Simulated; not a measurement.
# Li₂ZnCl₄ — ³⁵Cl NMR of the central transition

Cell: an entry of the Crystallography Open Database (COD), its atoms then relaxed with PBE in this cell.

```cif
data_Li2ZnCl4
_symmetry_space_group_name_H-M 'Fd-3m:1'
_symmetry_Int_Tables_number 227
_cell_length_a 10.3458
_cell_length_b 10.3458
_cell_length_c 10.3458
_cell_angle_alpha 90.000
_cell_angle_beta 90.000
_cell_angle_gamma 90.000
loop_
_atom_site_label
_atom_site_type_symbol
_atom_site_symmetry_multiplicity
_atom_site_Wyckoff_symbol
_atom_site_fract_x
_atom_site_fract_y
_atom_site_fract_z
Li Li 16 d 0.1250 0.1250 0.6250
Zn Zn 8 a 0.7500 0.7500 0.2500
Cl Cl 32 e 0.8785 0.8785 0.3785
```

One atom of each set is listed; the run and its k-mesh use a cell of 14 atoms with edges of 7.32, 7.32, 7.32 Å.

The numbers come from a DFT calculation (PBE, plane waves and PAW, scalar-relativistic, 420 eV cutoff, Γ-centred 5×5×5 k-points, Fermi–Dirac smearing 0.02 eV).

³⁵Cl has I = 3/2 and Q = -81.12 mb (Pyykkö 2018); at 28.2 T its Larmor frequency is ν₀ = 117.8 MHz. Only the quadrupole interaction is simulated: positions count from each site's isotropic chemical shift, and shift anisotropy, dipolar and J coupling are left out.

Problem. Give C_Q, η, the quadrupolar product P_Q = |C_Q|(1 + η²/3)^½, the second-order isotropic shift and the breadth of the pattern (static powder) for each Cl site.

Solution. 

```tsv
site	first shell	C_Q (MHz)	η	P_Q (MHz)	δ_QIS (ppm)	breadth (kHz)
Cl	1 Zn at 2.30 Å, 3 Li at 2.55 Å	-24.6	0.00	24.6	-1092	670
```

δ_QIS = −(ν_Q²/30ν₀²)[I(I+1) − 3/4](1 + η²/3) × 10⁶ ppm with ν_Q = 3|C_Q|/[2I(2I−1)]; it falls as 1/B₀² in ppm, and the breadth as 1/B₀ in kHz.

An axis of threefold or higher order runs through Cl, so V_zz lies along it and η is zero.

The relaxation (3 steps) took 31 s of wall time (31 s of CPU time) and 0.57 GiB at its peak, on 1 thread of Arm Neoverse V1 (aarch64; 8 cores open to the job, memory cap 2.5 GiB, no GPU), a shared host with a load of 0.3 a core.
